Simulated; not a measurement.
MnPt (P4/mmm); start Mn1↑ Mn2↓ Pt3↑ Pt4↑ on spinors.

```
CELL_PARAMETERS angstrom
2.83000 -2.83000 0.00000
2.83000 2.83000 0.00000
2.83000 0.00000 3.66000
ATOMIC_POSITIONS crystal
Mn 0.00000 0.00000 0.00000
Mn 0.50000 0.50000 0.00000
Pt 0.75000 0.25000 0.50000
Pt 0.25000 0.75000 0.50000
```

Geometry: a structure as deposited in COD, repeated to hold the magnetic orders; nothing is relaxed.

Functional, mesh and filling: PBE, 9×9×9 k mesh, Fermi–Dirac smearing of 0.05 eV. LAPW is all-electron LAPW. Site moments are integrated in spheres about the atoms. Start moments (μB): Mn1 3.7, Mn2 3.7, Pt3 0.4, Pt4 0.4.

The self-consistent cycle went as follows.

```
iteration  Harris–Foulkes energy less the last (meV)  density residual (eV)  ∫|m| (μB)
        1                                  -3146.569                1.1e+01     6.4173
        2                                  -2902.553                4.6e+00     6.8335
        3                                     68.592                1.0e-01     7.4177
        4                                      8.223                2.2e-01     7.4260
        5                                     44.247                1.8e-02     7.5389
        6                                     25.861                5.9e-03     7.5962
        7                                     14.700                6.1e-03     7.6160
        8                                     10.145                6.0e-04     7.6503
        9                                      6.284                4.5e-04     7.6716
       10                                     -2.507                6.1e-03     7.7349
       11                                     -0.063                2.7e-04     7.7506
       12                                     -0.076                3.6e-04     7.7514
       13                                     -0.012                9.7e-05     7.7505
       14                                     -0.006                1.1e-05     7.7511
       15                                     -0.002                2.7e-06     7.7508
       16                                      0.000                5.7e-07     7.7507
       17                                      0.000                6.2e-08     7.7505
       18                                      0.000                1.0e-08     7.7505
```

Site moments (μB): Mn1 (0.00, 0.00, 3.70); Mn2 (0.00, 0.00, -3.70); Pt3 (0.00, 0.00, 0.00); Pt4 (0.00, 0.00, 0.00). Cell moment 0.00 μB.

The runs typed with the search for lower states off end where their start leads. Spin–orbit coupling is left out although heavy atoms are present. The magnetic state is the one that this cell and start allow. It needn't be the compound's measured order, which may need a larger cell or be absent.

Cost: the run behind this (4 atoms in its input) took 9.9 min of wall time on 2 threads of Intel Xeon Platinum 8488C (Sapphire Rapids), with a peak memory of 2.7 GiB. Command: `dft run input.yaml --threads 2 --pin off --max-ram 6144MiB --backend cpu --events-out ev --progress --plain --runs-dir out`. The host was shared, so the time is rough. The program was a development build.
